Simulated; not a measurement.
The system is NbW.

```
W Nb
1.0
     1.61743   -2.27363    0.00000
     1.61743    2.27363    0.00000
     0.00000    0.00000    4.59849
W Nb
1 1
Cartesian
  1.6174 0.0000 2.2992
  0.0000 0.0000 0.0000
```

The cell comes from a database or a generator and needn't be the stable form of this composition.

Below is the output of the program for this cell. Logs are shortened: lines on timing, memory, paths and dates and some standing lists are left out, and cuts for length are marked.

```text
Warning: RAYON_NUM_THREADS=2 ignored (pool sized by the plan → 2); use --threads N
Engine: dft, aarch64-unknown-linux-gnu
Pseudopotentials: kind: paw
Pseudopotential: W, paw, valence charge 14, recommended cutoff 420 eV (normal), W.paw
Pseudopotential: Nb, paw, valence charge 13, recommended cutoff 420 eV (normal), Nb.paw
Functional definition: PBEsol
  exchange = pbesol_x
  correlation = pbesol_c
Crystal: 2 atoms, lattice volume = 33.821 Å³
Basis set: ecut = 420 eV, 649 PW (Γ), exchange–correlation on 40×40×64 points (8 copies of the dense FFT grid, shifted against one another)
Bands: 18, of which v1, the nominal top of the filled ones, is band 14 counted from 1 (13 counted from 0)
Symmetry: 8 space group operations
Space group: Cmmm (ITA 65), of the structure as read, at distance tolerance 3.2e-5 Å
k-points: 124 of 600
Non-local potential: W, projectors of the file, l = 0: 3, l = 1: 2, l = 2: 2, l = 3: 1
Non-local potential: Nb, projectors of the file, l = 0: 3, l = 1: 2, l = 2: 2, l = 3: 1
PAW form: soft (Blöchl's): semilocal exchange-correlation on the pseudo side does not see the compensation charge
PAW frozen core: W, regenerated for the run's functional, and the local potential with it (the file was generated under x = pbe(κ = 0.804, μ = 0.2195149727645171), c = pbe(β = 0.06672455060314922))
PAW frozen core: Nb, regenerated for the run's functional, and the local potential with it (the file was generated under x = pbe(κ = 0.804, μ = 0.2195149727645171), c = pbe(β = 0.06672455060314922))
PAW one-centre angular grid: W, 590 points (default); XC on 64 Gauss nodes
PAW one-centre angular grid: Nb, 590 points (default); XC on 64 Gauss nodes
Initial density: superposition of atomic densities (neutral atoms: chi_scale 0, normalization atom), corrected by the library's trained network
Initial wavefunctions: pseudopotential atomic-orbital guess
Functional: x = pbesol(κ = 0.804, μ = 0.12345679012345678), c = pbesol(β = 0.046)
SCF iter   1: F=—  HF=-14752.100565 eV  |F-HF|=—  |Δ(HF+E_count)|=         —  Δρ=3.59e-3  dr2=4.30e-3  ethr=1.77e-3  ⟨swp⟩=5.3  Hψ=9783  notcnv=0
preconditioner: auto → none  [metal: Δε(μ)=0.033 eV  Ē_g=5.183 eV  σ=0.050 eV  W_gap=0.16  n_scr=6 (ndim 8)  ℏωp=21.2 eV  f_vac=0.000  D(μ)=1.55/eV (n_scr^D=18)  sad-step TF]
SCF iter   2: F=—  HF=-14752.101126 eV  |F-HF|=—  |Δ(HF+E_count)|=   5.61e-4  Δρ=2.28e-3  dr2=2.46e-3  ethr=1.59e-5  ⟨swp⟩=1.7  Hψ=3660  notcnv=0
SCF iter   3: F=—  HF=-14752.100868 eV  |F-HF|=—  |Δ(HF+E_count)|=   2.58e-4  Δρ=3.38e-4  dr2=4.39e-5  ethr=9.10e-6  ⟨swp⟩=1.8  Hψ=2435  notcnv=0
SCF iter   4: F=—  HF=-14752.100850 eV  |F-HF|=—  |Δ(HF+E_count)|=   1.72e-5  Δρ=9.01e-5  dr2=2.91e-6  ethr=1.63e-7  ⟨swp⟩=2.1  Hψ=3577  notcnv=0
SCF iter   5: F=—  HF=-14752.100851 eV  |F-HF|=—  |Δ(HF+E_count)|=   1.52e-7  Δρ=2.70e-5  dr2=2.18e-7  ethr=1.08e-8  ⟨swp⟩=2.3  Hψ=3152  notcnv=0
[... 95 lines left out ...]
Entropy (-TS):   -0.012333 eV (-6.167 meV/atom)
Fermi energy:    20.432716 eV
--- Per-component energies (eV) ---
  E_band       = -134.099692
  E_kinetic    = 847.862461
  E_local      = -1261.201513  (includes V_loc(G=0)·N_el)
  E_nonlocal   = 125.263085
  E_hartree    = 421.352941
  E_xc         = -440.663830
  E_vxc        = -452.456715  (∫ρ·V_xc dr)
  E_paw        = -11454.034585  (= ΣΔE_a)
  E_vpaw       = -236.272832  (= ΣTr[D̂ρ^β])
  E_aug_tail   = -0.000057  (compensation charges beyond the density's cutoff)
  E_ewald      = -2991.096718
  E_core_change = 0.410501  (= ΣΔE_core)
  E_smearing   = -0.012333  (= −TS)
  E_closure    = -0.000000  (closes the sum)
  Σ components = -14752.120048   (vs F -14752.120048, Δ=0.00e0)
--- Forces (eV/Å), atoms counted from 1 ---
  atom   1  W      0.00000000    -0.00000000     0.00000000
  atom   2  Nb    -0.00000000     0.00000000     0.00000000
  max |Σ_I F_I| component: 5.17e-29 eV/Å
--- Stress (GPa, compression-positive) ---
        1.999534       0.000000       0.000000
        0.000000       1.986155      -0.000000
        0.000000      -0.000000       2.009609
  P = ⅓ Tr σ = 1.9984 GPa (19.984 kbar)
--- Band table (eV; the first three rows and the last of 124) ---
  k-point 0: bands = ["-52.8566", "-33.6063", "-17.2206", "-16.7712", "-16.5480", "-9.7162", "-9.1172", "-8.8559", "12.6937", "15.8189", "17.9692", "20.3185", "20.3359", "20.3824", "22.4107", "23.3426", "23.5181", "23.9755"]
  k-point 1: bands = ["-52.8565", "-33.6072", "-17.2067", "-16.7703", "-16.5480", "-9.7471", "-9.1207", "-8.8558", "12.9845", "15.9207", "18.0781", "20.1554", "20.2580", "20.6884", "21.5832", "23.1833", "23.5082", "23.9101"]
  k-point 2: bands = ["-52.8565", "-33.6089", "-17.1785", "-16.7686", "-16.5479", "-9.8089", "-9.1275", "-8.8557", "13.7038", "16.0973", "18.3691", "19.7264", "19.9380", "20.3412", "21.5739", "22.8270", "23.4964", "23.6592"]
  k-point 123: bands = ["-52.7475", "-33.2889", "-17.5851", "-17.1991", "-16.9821", "-10.4276", "-9.7735", "-9.5098", "16.4876", "17.1003", "17.8246", "18.0530", "20.5663", "21.1416", "21.2568", "22.2762", "26.6339", "27.2553"]
--- Relaxed structure (6 steps of the walk, 5 accepted, 1 SCFs on fresh bases) ---
  F+E_penalty+E_count = -14752.12004782 eV   max|allowed force component| = 2.778e-29 eV/Å   (the final SCF, on the basis selected at the relaxed cell)
  cell:  # Å, volume = 32.6066 Å³
    - [1.595755056187116, -2.2507955687373946, 0.0]
    - [1.595755056187116, 2.2507955687373946, 0.0]
    - [0.0, 0.0, 4.539133235954191]
  atoms:
    - { symbol: W, position: [0.49999999999999994, 0.49999999999999994, 0.49999999999999994] }
    - { symbol: Nb, position: [0.0, 0.0, 0.0] }
```

What input gives this log?

Relaxation of cell and atoms with PBEsol, no spin polarisation. The files as run (others can give the same):

input.yaml
```yaml
crystal:
  lattice:
    - [1.61742925, -2.2736268592, 0.0]
    - [1.61742925, 2.2736268592, 0.0]
    - [0.0, 0.0, 4.5984946638]
  atoms:
    - { symbol: W, position: [0.5, 0.5, 0.5] }
    - { symbol: Nb, position: [0.0, 0.0, 0.0] }
hamiltonian:
  xc: pbesol
  pseudopotentials: { kind: paw }
kpoints:
  mp_grid: { grid: [10, 10, 6] }
scf:
  occupations: { method: fermi_dirac, width: 0.05 }
output:
  forces: true
  stress: true
  eigenvalues: true
relax:
  f_tol: 0.01
  max_steps: 40
  cell: { stress_tol: 0.05, p_target: 2.0 }
```

Potentials or basis: built-in PAW.
The run is started by
```console
$ dft run input.yaml --threads 2 --pin off --max-ram 5632MiB --backend cpu --events-out ev --progress --plain --runs-dir out
```

Caveat: the plane-wave basis is chosen anew once the cell has moved, so the energies of steps on either side of that aren't comparable; the PAW data sets come from PBE, with cores solved anew for the run's functional, which leaves a small shift of forces and pressure.

The PBEsol cell relaxation behind this (2 atoms in its input) needed 16 s on 2 threads of Arm Neoverse V2, with a peak memory of 0.37 GiB. The host was shared, and the program was a development build.
